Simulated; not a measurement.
# GaC53 (Diamond): the cost of one run

Program: an electronic-structure code. Level of theory: DFT, PBE, plane-wave PAW, default files, scalar-relativistic, as far as a step names no other. These are calculated values, not measurements.

## (1) Starting point

Symmetry: F-43m, No. 216, cubic system. The conventional cell has a = 10.700 Å, b = 10.700 Å, c = 10.700 Å, α = 90.00°, β = 90.00°, γ = 90.00°. Ga (site symmetry -43m) is surrounded by 4 C at 1.54 Å. C (site symmetry m) has 4 C at 1.54 Å as nearest neighbours. Around C (site symmetry 3m) lie 4 C at 1.54 Å. C (site symmetry 2mm) has 4 C at 1.54 Å as nearest neighbours. C (site symmetry 3m) has 1 Ga at 1.54 Å and 3 C at 1.54 Å as nearest neighbours. Only part of the 10 independent sites is listed.

Structure file:

```cif
data_structure
_symmetry_space_group_name_H-M 'P 1'
_symmetry_Int_Tables_number 1
_cell_length_a 7.5662
_cell_length_b 7.5662
_cell_length_c 7.5662
_cell_angle_alpha 60.000
_cell_angle_beta 60.000
_cell_angle_gamma 60.000
_cell_volume 306.28
loop_
_atom_site_label
_atom_site_type_symbol
_atom_site_fract_x
_atom_site_fract_y
_atom_site_fract_z
_atom_site_occupancy
Ga1 Ga 0.00000 0.00000 0.00000 1
C1 C 0.00000 0.00000 0.33333 1
C2 C 0.00000 0.00000 0.66667 1
C3 C 0.00000 0.33333 0.00000 1
C4 C 0.00000 0.33333 0.33333 1
C5 C 0.00000 0.33333 0.66667 1
C6 C 0.00000 0.66667 0.00000 1
C7 C 0.00000 0.66667 0.33333 1
C8 C 0.00000 0.66667 0.66667 1
C9 C 0.33333 0.00000 0.00000 1
C10 C 0.33333 0.00000 0.33333 1
C11 C 0.33333 0.00000 0.66667 1
C12 C 0.33333 0.33333 0.00000 1
C13 C 0.33333 0.33333 0.33333 1
C14 C 0.33333 0.33333 0.66667 1
C15 C 0.33333 0.66667 0.00000 1
C16 C 0.33333 0.66667 0.33333 1
C17 C 0.33333 0.66667 0.66667 1
C18 C 0.66667 0.00000 0.00000 1
C19 C 0.66667 0.00000 0.33333 1
C20 C 0.66667 0.00000 0.66667 1
C21 C 0.66667 0.33333 0.00000 1
C22 C 0.66667 0.33333 0.33333 1
C23 C 0.66667 0.33333 0.66667 1
C24 C 0.66667 0.66667 0.00000 1
C25 C 0.66667 0.66667 0.33333 1
C26 C 0.66667 0.66667 0.66667 1
C27 C 0.08333 0.08333 0.08333 1
C28 C 0.08333 0.08333 0.41667 1
C29 C 0.08333 0.08333 0.75000 1
C30 C 0.08333 0.41667 0.08333 1
C31 C 0.08333 0.41667 0.41667 1
C32 C 0.08333 0.41667 0.75000 1
C33 C 0.08333 0.75000 0.08333 1
C34 C 0.08333 0.75000 0.41667 1
C35 C 0.08333 0.75000 0.75000 1
C36 C 0.41667 0.08333 0.08333 1
C37 C 0.41667 0.08333 0.41667 1
C38 C 0.41667 0.08333 0.75000 1
C39 C 0.41667 0.41667 0.08333 1
C40 C 0.41667 0.41667 0.41667 1
C41 C 0.41667 0.41667 0.75000 1
C42 C 0.41667 0.75000 0.08333 1
C43 C 0.41667 0.75000 0.41667 1
C44 C 0.41667 0.75000 0.75000 1
C45 C 0.75000 0.08333 0.08333 1
C46 C 0.75000 0.08333 0.41667 1
C47 C 0.75000 0.08333 0.75000 1
C48 C 0.75000 0.41667 0.08333 1
C49 C 0.75000 0.41667 0.41667 1
C50 C 0.75000 0.41667 0.75000 1
C51 C 0.75000 0.75000 0.08333 1
C52 C 0.75000 0.75000 0.41667 1
C53 C 0.75000 0.75000 0.75000 1
```

Atom 1 of the input is the impurity.

## (2) First run, atoms as given

input.yaml

```yaml
crystal:
  lattice:
    - [0.0, 5.35011, 5.35011]
    - [5.35011, 0.0, 5.35011]
    - [5.35011, 5.35011, 0.0]
  atoms:
    - { symbol: Ga, position: [0.0, 0.0, 0.0] }
    - { symbol: C, position: [0.0, 0.0, 0.3333333333] }
    - { symbol: C, position: [0.0, 0.0, 0.6666666667] }
    - { symbol: C, position: [0.0, 0.3333333333, 0.0] }
    - { symbol: C, position: [0.0, 0.3333333333, 0.3333333333] }
    - { symbol: C, position: [0.0, 0.3333333333, 0.6666666667] }
    - { symbol: C, position: [0.0, 0.6666666667, 0.0] }
    - { symbol: C, position: [0.0, 0.6666666667, 0.3333333333] }
    - { symbol: C, position: [0.0, 0.6666666667, 0.6666666667] }
    - { symbol: C, position: [0.3333333333, 0.0, 0.0] }
    - { symbol: C, position: [0.3333333333, 0.0, 0.3333333333] }
    - { symbol: C, position: [0.3333333333, 0.0, 0.6666666667] }
    - { symbol: C, position: [0.3333333333, 0.3333333333, 0.0] }
    - { symbol: C, position: [0.3333333333, 0.3333333333, 0.3333333333] }
    - { symbol: C, position: [0.3333333333, 0.3333333333, 0.6666666667] }
    - { symbol: C, position: [0.3333333333, 0.6666666667, 0.0] }
    - { symbol: C, position: [0.3333333333, 0.6666666667, 0.3333333333] }
    - { symbol: C, position: [0.3333333333, 0.6666666667, 0.6666666667] }
    - { symbol: C, position: [0.6666666667, 0.0, 0.0] }
    - { symbol: C, position: [0.6666666667, 0.0, 0.3333333333] }
    - { symbol: C, position: [0.6666666667, 0.0, 0.6666666667] }
    - { symbol: C, position: [0.6666666667, 0.3333333333, 0.0] }
    - { symbol: C, position: [0.6666666667, 0.3333333333, 0.3333333333] }
    - { symbol: C, position: [0.6666666667, 0.3333333333, 0.6666666667] }
    - { symbol: C, position: [0.6666666667, 0.6666666667, 0.0] }
    - { symbol: C, position: [0.6666666667, 0.6666666667, 0.3333333333] }
    - { symbol: C, position: [0.6666666667, 0.6666666667, 0.6666666667] }
    - { symbol: C, position: [0.0833333333, 0.0833333333, 0.0833333333] }
    - { symbol: C, position: [0.0833333333, 0.0833333333, 0.4166666667] }
    - { symbol: C, position: [0.0833333333, 0.0833333333, 0.75] }
    - { symbol: C, position: [0.0833333333, 0.4166666667, 0.0833333333] }
    - { symbol: C, position: [0.0833333333, 0.4166666667, 0.4166666667] }
    - { symbol: C, position: [0.0833333333, 0.4166666667, 0.75] }
    - { symbol: C, position: [0.0833333333, 0.75, 0.0833333333] }
    - { symbol: C, position: [0.0833333333, 0.75, 0.4166666667] }
    - { symbol: C, position: [0.0833333333, 0.75, 0.75] }
    - { symbol: C, position: [0.4166666667, 0.0833333333, 0.0833333333] }
    - { symbol: C, position: [0.4166666667, 0.0833333333, 0.4166666667] }
    - { symbol: C, position: [0.4166666667, 0.0833333333, 0.75] }
    - { symbol: C, position: [0.4166666667, 0.4166666667, 0.0833333333] }
    - { symbol: C, position: [0.4166666667, 0.4166666667, 0.4166666667] }
    - { symbol: C, position: [0.4166666667, 0.4166666667, 0.75] }
    - { symbol: C, position: [0.4166666667, 0.75, 0.0833333333] }
    - { symbol: C, position: [0.4166666667, 0.75, 0.4166666667] }
    - { symbol: C, position: [0.4166666667, 0.75, 0.75] }
    - { symbol: C, position: [0.75, 0.0833333333, 0.0833333333] }
    - { symbol: C, position: [0.75, 0.0833333333, 0.4166666667] }
    - { symbol: C, position: [0.75, 0.0833333333, 0.75] }
    - { symbol: C, position: [0.75, 0.4166666667, 0.0833333333] }
    - { symbol: C, position: [0.75, 0.4166666667, 0.4166666667] }
    - { symbol: C, position: [0.75, 0.4166666667, 0.75] }
    - { symbol: C, position: [0.75, 0.75, 0.0833333333] }
    - { symbol: C, position: [0.75, 0.75, 0.4166666667] }
    - { symbol: C, position: [0.75, 0.75, 0.75] }
total_charge: -1
kpoints:
  mp_grid: { grid: [3, 3, 3] }
scf:
  occupations: { method: fermi_dirac, width: 0.01 }
hamiltonian:
  xc: pbe
  pseudopotentials: { kind: paw }
output:
  forces: true
  stress: true
  populations: true
  efg: { quadrupole_moments_barn: { Ga: 0.107 }, contact_densities: true }
  write_density: true
  write_potential: true
  elf: true
  volumetric_format: npy
```

Run with:

```sh
dft run input.yaml --threads 1 --pin off --max-ram 3072MiB --backend cpu --events-out ev --progress --plain --runs-dir out
```

**Question.** How long does this run take on 1 thread of Arm Neoverse V1, shared host, and how much memory does it need?

About 48 s, with a peak of 0.69 GiB.
